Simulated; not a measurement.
Input and command of a calculation (plane waves; scalar-relativistic PAW potentials unless the input names others):

```yaml
crystal:
  lattice:
    - [5.3597925257, 0.0, 0.0]
    - [-2.6798962628, 4.6417164862, 0.0]
    - [0.0, 0.0, 3.8891517231]
  atoms:
    - { symbol: Os, position: [0.5, 0.0, 0.0] }
    - { symbol: Os, position: [0.5, 0.5, 0.0] }
    - { symbol: Os, position: [0.0, 0.5, 0.0] }
    - { symbol: Si, position: [0.0, 0.0, 0.0] }
    - { symbol: Si, position: [0.3333333333, 0.6666666667, 0.5] }
    - { symbol: Si, position: [0.6666666667, 0.3333333333, 0.5] }
basis:
  ecutwfc: 420
kpoints:
  mp_grid: { grid: [9, 9, 10] }
hamiltonian:
  xc: pbe
  hubbard: { sites: [{ species: Os, l: d, u_eff: -5.0 }] }
scf:
  occupations: { method: gaussian, width: 0.1 }
  max_iter: 50
output:
  forces: true
  eigenvalues: true
  stress: true
```

```bash
dft run input.yaml --threads 1 --pin off --max-ram 2560MiB --backend cpu --events-out ev --progress --plain --runs-dir out
```

Abridged log:
```
Os: projections on atomic orbitals take those of the free atom [Kr 4d10 4f14] 5s2 5p6 5d6 6s2, of charge +0.00 (hamiltonian.pseudopotentials.projection_atoms); the dataset's partial waves leave at most 7.8e-5 of an orbital's norm unspanned inside its sphere
Si: projections on atomic orbitals take those of the free atom [Ne] 3s2 3p2, of charge +0.00 (hamiltonian.pseudopotentials.projection_atoms); the dataset's partial waves leave at most 6.1e-8 of an orbital's norm unspanned inside its sphere
Pseudopotentials: kind: paw
Pseudopotential: Os, paw, valence charge 16, recommended cutoff 420 eV (normal)
Pseudopotential: Si, paw, valence charge 4, recommended cutoff 420 eV (normal)
Functional definition: PBE
Crystal: 6 atoms, lattice volume = 96.757 Å³
Basis set: ecut = 420 eV, 1867 PW (Γ), exchange–correlation on 72×72×54 points (8 copies of the dense FFT grid, shifted against one another)
Bands: 36, of which v1, the nominal top of the filled ones, is band 30 counted from 1 (29 counted from 0)
Symmetry: 24 space group operations
Space group: P6/mmm (ITA 191), of the structure as read, at distance tolerance 4.6e-5 Å
k-points: 72 of 810
Initial density: superposition of atomic densities (chi_scale 0.1, normalization cell, long waves of neutral atoms under a Hubbard term (reshape's long-wave potential 0.00 eV rms, cloud 2.55 Å wide))
Initial wavefunctions: pseudopotential atomic-orbital guess
Functional: x = pbe(κ = 0.804, μ = 0.21951497), c = pbe(β = 0.06672455)
SCF iter   1: F=—  HF=-36077.325644 eV  |F-HF|=—  |Δ(HF+E_count)|=         —  Δρ=4.56e-2  dr2=2.77e0  ethr=3.10e-3  ⟨swp⟩=6.2  Hψ=10526  notcnv=0
SCF iter   2: F=—  HF=-36076.112856 eV  |F-HF|=—  |Δ(HF+E_count)|=    1.21e0  Δρ=3.08e-2  dr2=1.16e0  ethr=3.10e-3  ⟨swp⟩=2.0  Hψ=3458  notcnv=0  defer=51
SCF iter   3: F=—  HF=-36075.832907 eV  |F-HF|=—  |Δ(HF+E_count)|=   2.80e-1  Δρ=2.60e-2  dr2=4.10e-1  ethr=1.94e-3  ⟨swp⟩=2.1  Hψ=4031  notcnv=0  defer=61
SCF iter   4: F=—  HF=-36075.621999 eV  |F-HF|=—  |Δ(HF+E_count)|=   2.11e-1  Δρ=4.57e-3  dr2=3.77e-2  ethr=6.83e-4  ⟨swp⟩=1.2  Hψ=3189  notcnv=0  defer=51
SCF iter   5: F=—  HF=-36075.614440 eV  |F-HF|=—  |Δ(HF+E_count)|=   7.56e-3  Δρ=2.98e-3  dr2=1.06e-2  ethr=6.28e-5  ⟨swp⟩=2.0  Hψ=3717  notcnv=0  defer=51
SCF iter   6: F=—  HF=-36075.612335 eV  |F-HF|=—  |Δ(HF+E_count)|=   2.11e-3  Δρ=1.09e-3  dr2=2.28e-3  ethr=1.77e-5  ⟨swp⟩=2.1  Hψ=3598  notcnv=0  defer=51
SCF iter   7: F=—  HF=-36075.612654 eV  |F-HF|=—  |Δ(HF+E_count)|=   3.20e-4  Δρ=5.13e-4  dr2=2.12e-4  ethr=3.80e-6  ⟨swp⟩=2.0  Hψ=3770  notcnv=0  defer=51
SCF iter   8: F=—  HF=-36075.612650 eV  |F-HF|=—  |Δ(HF+E_count)|=   4.95e-6  Δρ=1.57e-4  dr2=2.14e-5  ethr=3.54e-7  ⟨swp⟩=2.0  Hψ=3677  notcnv=0  defer=51
SCF iter   9: F=—  HF=-36075.612651 eV  |F-HF|=—  |Δ(HF+E_count)|=   1.42e-6  Δρ=3.72e-5  dr2=1.05e-6  ethr=3.57e-8  ⟨swp⟩=2.2  Hψ=4084  notcnv=0  defer=51
SCF iter  10: F=-36075.612651 eV  HF=-36075.612651 eV  |F-HF|=1.72e-8  |Δ(HF+E_count)|=   2.77e-7  Δρ=8.43e-6  dr2=8.00e-8  ethr=1.67e-10  ⟨swp⟩=7.5  Hψ=12706  notcnv=0
SCF 1 converged in 10 iterations: F = -36075.612651 eV  dr2 = 8.00e-8
SCF converged after 10 iterations
Free energy (F): -36075.612651 eV
Harris-Foulkes:  -36075.612651 eV  (|F-HF|=1.72e-8)
Internal energy: -36075.572707 eV  (E = F + TS)
E sigma→0 (E₀):  -36075.592679 eV
Entropy (-TS):   -0.039944 eV (-6.657 meV/atom)
Fermi energy:    15.802251 eV
--- Forces (eV/Å), atoms counted from 1 ---
  atom   1  Os     0.00000000     0.00000000     0.00000000
  atom   2  Os     0.00000000     0.00000000     0.00000000
  atom   3  Os     0.00000000     0.00000000     0.00000000
  atom   4  Si     0.00000000     0.00000000     0.00000000
  atom   5  Si     0.00000000     0.00000000     0.00000000
  atom   6  Si     0.00000000     0.00000000     0.00000000
--- Stress (GPa, compression-positive) ---
        1.395957       0.000000       0.000000
        0.000000       1.395957       0.000000
        0.000000       0.000000       5.049253
  P = ⅓ Tr σ = 2.6137 GPa (26.137 kbar)
Occupation matrices written to <dir>
```

Q: Find the fault.

A: The fault is an enormous or negative U (hamiltonian.hubbard: not typed → {"sites": [{"species": "Os", "l": "d", "u_eff": -5.0}]}, the first being the value of the sound run). Setting it back cures it. The run converged all the same, with an energy at zero smearing 2.6 eV/atom below the reference's (the Hamiltonian itself differs), pressure 2.61 GPa, largest force 0.000 eV/Å, no gap on the mesh, so convergence alone doesn't show that an input is right. A reference run on usual settings, whose relaxation ended at this geometry, converged, and the end of its own relaxation has pressure -0.09 GPa, largest force 0.000 eV/Å, no gap on the mesh.

The run took 22 s on 1 thread of Arm Neoverse V1, on a shared host, peak memory 0.63 GiB.